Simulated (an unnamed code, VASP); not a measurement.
**TaN in VASP and in the unnamed code**

```xyz
4
Lattice="3.0500 0.0000 0.0000 -1.5250 2.6414 0.0000 0.0000 0.0000 4.9400" Properties=species:S:1:pos:R:3 pbc="T T T"
Ta    0.0000    1.7609    0.0000
Ta    1.5250    0.8805    2.4700
N     0.0000    1.7609    1.9019
N     1.5250    0.8805    4.3719
```

Alike in both runs: task relaxation of cell and atoms; functional PBE; dispersion D3(BJ); k mesh 6 × 6 × 4; occupations gaussian, width 0.1 eV; no spin polarisation.

```csv
,VASP,unnamed code
version,VASP 6.6.1,unnamed code
potentials or method,"VASP PAW PBE potentials, release 64 (Ta_pv, N)","scalar-relativistic, plane waves, PAW"
plane-wave cutoff (eV),600,420
valence electrons in the cell,32,36
```

The unnamed code gave:

* gap on the k mesh at the Fermi level, each at its own relaxed structure (eV): none
* relaxed volume (Å³/atom): 12.85
* relaxed cell length with the largest relative difference (Å): 6.092
* energy change over the relaxation (meV/atom): -1281

Problem. What did VASP give for the same quantities?

Solution. gap on the k mesh at the Fermi level, each at its own relaxed structure (eV): none; relaxed volume (Å³/atom): 12.86; relaxed cell length with the largest relative difference (Å): 6.087; energy change over the relaxation (meV/atom): -1309.

A gap of «none» marks a metal or a gap that the smearing closes. The two sets of potentials don't hold the same shells in valence.

Caveats: the k mesh is coarse (spacing up to 0.40 Å⁻¹), so the values aren't converged; the volume moved by over 15 % (VASP); the volume moved by +29 % from the deposited cell, more than functionals usually miss; pairwise dispersion overbinds metals, which lowers pressure and volume. Spin-orbit coupling is left out, which matters for the levels of Ta. Zero-point motion and thermal expansion aren't in these numbers.

How long it took:

|  | VASP | unnamed code |
| --- | --- | --- |
| wall time | not given | 9 s |
| run on | 1 core | 4 threads |
| processor | AMD EPYC 7R43 (Zen 3) | Intel Xeon Platinum 8488C (Sapphire Rapids) |
| launch command | `mpirun -np 1 vasp_std > vasp.out` | `dft run input.yaml --threads 4 --pin off --max-ram 10240MiB --backend cpu --events-out ev --progress --plain --runs-dir out` |

Each run was timed once on a host shared with other jobs, which can slow it. The unnamed code's time covers its whole relaxation, of 13 steps. The unnamed code was a development build.
